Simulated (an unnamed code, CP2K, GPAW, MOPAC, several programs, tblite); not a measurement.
## What each method gives for SrGaSiH (P3m1)

A 4-atom cell of SrGaSiH started from a crystallographic database with hydrogen sites as listed, relaxed with r2SCAN in the unnamed code, was computed with several methods. It is trigonal, P3m1 (No. 156); conventional cell a = 4.166 Å, c = 4.979 Å, 18.71 Å³ an atom. Sr has 3 H at 2.46 Å and 6 Si at 3.28–3.65 Å; Ga has 1 H at 1.74 Å and 3 Si at 2.46 Å; Si has 3 Ga at 2.46 Å and 6 Sr at 3.28–3.65 Å; H has 1 Ga at 1.74 Å and 3 Sr at 2.46 Å. (Simulation; spin polarisation is off.)

```yaml
crystal:
  lattice:
    - [4.16632, 0.00000, 0.00000]
    - [-2.08316, 3.60814, 0.00000]
    - [0.00000, 0.00000, 4.97856]
  atoms:
    - { symbol: Sr, position: [0.00000, 0.00000, 0.99988] }
    - { symbol: Ga, position: [0.66667, 0.33333, 0.55004] }
    - { symbol: Si, position: [0.33333, 0.66667, 0.44753] }
    - { symbol: H, position: [0.66667, 0.33333, 0.89945] }
```

Gaps and times are for a single point on this cell; volume and bulk modulus come from each method's own relaxation or energy curve at fixed shape, which is too stiff where a cell has free coordinates or axes. Times are rough, from shared hosts (Arm Neoverse V2), and each method has its own mesh and cell size. A double dagger marks a value from a curve with shape and coordinates held. GFN1-xTB (tblite) and PM6 (MOPAC): levels, charges or heat of formation failed a check of plausibility, so no values are given. A star marks a curve whose lowest point is an end point. PM6 (MOPAC), PM7 (MOPAC), GFN1-xTB (tblite) treat a cluster of cells at its zone centre, which samples few k points: where these miss a band edge, the gap comes out too large for that reason alone. Gaps from k meshes are read at a limited set of points (mesh, symmetry points, PBE's band edges), so each method's own least gap may be somewhat smaller. xTB and the PM methods were fitted mostly to molecules, and can miss a solid's gap by electronvolts. Minimal bases can be far off for gaps. GLLB-SC's gap includes the derivative discontinuity. d marks a direct gap, i an indirect one (no mark: not told apart), a dash a value that wasn't computed or didn't pass its checks.

```csv
method,kind,gap (eV),own volume (Å³/atom),bulk modulus (GPa),atoms computed,processor time
light PBE (260 eV and a coarse mesh),light plane-wave,0.45 i,–,–,4,1.9 s
PM7 (MOPAC),semi-empirical,4.93,–,–,72,–
GFN1-xTB (tblite),tight binding,–,–,–,72,–
PBE/SZV (CP2K),small basis,1.12 i,20.55*‡,56*‡,4,–
PM6 (MOPAC),semi-empirical,–,–,–,72,–
PBE,semilocal,0.47 i,18.96,56‡,4,18 s
PBE/DZVP (CP2K),small basis,0.42 i,19.06‡,58‡,4,–
r2SCAN,semilocal,0.69 i,18.71,62‡,4,37 s
GLLB-SC (GPAW),model potential,1.25,–,–,4,–
PBE/single zeta (GPAW),small basis,0.76 i,–,–,4,–
```

Against r2SCAN (0.69 eV) and with closed or daggered gaps left aside, the nearest gap at the points sampled is that of PBE/single zeta (GPAW) (+0.07 eV) and the farthest that of PM7 (MOPAC) (+4.24 eV). r2SCAN is only a yardstick of convenience: semilocal gaps usually lie below measured ones, which GLLB-SC and hybrids aim to mend.

Volumes against r2SCAN's: PBE +1.4 %.

Runs without a result: GFN2-xTB (tblite) (single point).
